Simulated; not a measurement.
Runs of the program on ZrO2. The structure is orthorhombic, space group Pca2_1 (No. 29). The conventional cell has a = 5.260 Å, b = 5.068 Å, c = 5.077 Å, α = 90.00°, β = 90.00°, γ = 90.00°. Zr (site symmetry 1) has 7 O at 2.05 to 2.26 Å as nearest neighbours. Around O (site symmetry 1) lie 4 Zr at 2.11 to 2.26 Å. O (site symmetry 1) is surrounded by 3 Zr at 2.05 to 2.15 Å. Measurements of this composition are mostly on another form, of space group No. 14.

```csv
task,level,potentials or basis,spin,k mesh,cutoff (eV),points for each segment of the path,gap on the mesh (eV),pressure (GPa),largest force (eV/Å)
band structure,PBE,built-in PAW,off,5 × 5 × 5,420,10,3.89,6.2,0.24
band structure,r2SCAN,built-in PAW,off,5 × 5 × 5,500,10,4.39,2.5,0.23
band structure,PBE,PseudoDojo standard (PBE files),off,5 × 5 × 5,1143,10,3.89,(a),0.24
single point,PBE,built-in PAW,off,7 × 7 × 7,420,-,3.89,6.2,0.24
band structure,PBEsol,built-in PAW,"SOC, no magnetisation",5 × 5 × 5,420,10,3.80,(b),0.21
```

Alike in all rows: cell as given; smearing fermi-dirac 0.05 eV.

Q: Estimate the missing entries.

A: (a) 5.8; (b) -0.9.

Caveats: the PAW data sets come from PBE, with cores solved anew for the run's functional, which leaves a small shift of forces and pressure (some runs); odd divisions of the mesh miss points on the zone boundary, where band edges often lie, so the gap on the mesh can be too wide (some runs).

A k mesh can miss the band edges, and rows without SOC leave out spin-orbit coupling on Zr.

Wall times with 12 atoms in the input: PBE single point, 32 s; r2SCAN band structure, 1.7 min; PBE band structure (2 runs), 88 s to 3.4 min each; PBEsol band structure with spin-orbit coupling, 5.7 min. They ran on 4 threads of Arm Neoverse N1. Launch command: `dft run input.yaml --threads 4 --pin off --max-ram 11264MiB --backend cpu --events-out ev --progress --plain --runs-dir out`. This isn't a like-for-like benchmark. The hosts were shared with other jobs. The program was a development build.
